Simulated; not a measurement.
Method: DFT PBE, scalar-relativistic, plane waves, PAW. Settings: cutoff 420 eV, Γ-centred meshes spaced at most about 0.3 Å⁻¹, and about 0.25 Å⁻¹ or finer for metals (2π included), Gaussian smearing. No spin polarisation.

Each guess is relaxed in cell and atoms at zero pressure, on a coarse mesh first where it starts far from rest and then on a converged one. The steps can't lower the symmetry of the start, but it can rise. Energies are static (0 K, no zero-point motion).

This guess for SnO isn't its lowest structure:

```cif
data_structure
_symmetry_space_group_name_H-M 'P 1'
_symmetry_Int_Tables_number 1
_cell_length_a 3.1575
_cell_length_b 3.1575
_cell_length_c 3.1575
_cell_angle_alpha 90.000
_cell_angle_beta 90.000
_cell_angle_gamma 90.000
_cell_volume 31.48
loop_
_atom_site_label
_atom_site_type_symbol
_atom_site_fract_x
_atom_site_fract_y
_atom_site_fract_z
_atom_site_occupancy
Sn1 Sn 0.00000 0.00000 0.00000 1
O1 O 0.50000 0.50000 0.50000 1
```

Question: Where does the relaxation end?

Answer: Pm-3m at 15.7 Å³/atom → Pm-3m (caesium chloride type) at 15.4 Å³/atom. Conventional cell: a = 3.132 Å. Sn is surrounded by 8 O at 2.71 Å and 6 Sn at 3.13 Å; O is surrounded by 8 Sn at 2.71 Å and 6 O at 3.13 Å.

```
Sn O
1.0
     3.13193    0.00000    0.00000
     0.00000    3.13193    0.00000
     0.00000    0.00000    3.13193
Sn O
1 1
Direct
  0.00000 0.00000 0.00000
  0.50000 0.50000 0.50000
```

Question: How far does this end lie above the lowest form of SnO relaxed in the same way, and what is that form?

Answer: It lies 0.77 eV/atom above the lowest of the 10 forms computed, a structure that the Crystallography Open Database (COD) lists, of the litharge type. Space group P4/nmm (No. 129), tetragonal, a = 3.868 Å, c = 5.070 Å. Sn has 4 O at 2.25 Å; around O lie 4 Sn at 2.25 Å and 4 O at 2.73 Å. That form has 19.0 Å³/atom and a gap of 0.50 eV on its mesh; the guess's end has none. Counting O atoms around Sn (those within 1.25 times the shortest such distance or 1.15 times the sum of covalent radii, 1.27 where that leaves under three; the shortest distance is added where it exceeds 1.18 times the sum of covalent radii), the guess's end has Sn 8 from 2.7 Å and the lowest form has Sn 4.

No dispersion correction is applied, so the spacing and binding between layers, chains or molecules are poorly described (P4/nmm), and this can change margins and order among such cells. Kohn–Sham gaps at this level usually fall short of measured ones. The zero gap of Pm-3m may come from the functional, which often closes small gaps. Some types were kept out of the candidates beforehand, so the set may lack a known form.

The relaxation only contracts the cubic cell slightly, leaving SnO far above the litharge form, which is also the known ambient structure. The main reason is probably the Sn(II) 5s² lone pair. In litharge, Sn sits on a site without inversion symmetry, so the antibonding Sn 5s–O 2p states can mix with Sn 5p. This pushes the lone-pair density to the side away from oxygen and allows four short bonds of 2.25 Å. At the centrosymmetric cubic site, on-site s–p mixing is forbidden, the lone pair can't become directional, and Sn is left with eight long contacts at 2.71 Å.

The cubic form is much denser, at 15.4 against 19.0 Å³/atom, so compression would reduce its enthalpy disadvantage, but this alone doesn't make it a high-pressure phase of SnO. Nor does the end of the relaxation establish a local minimum: the cubic cell may well be a saddle point, unstable to off-centre displacements of Sn against O that would let the lone pair become active.
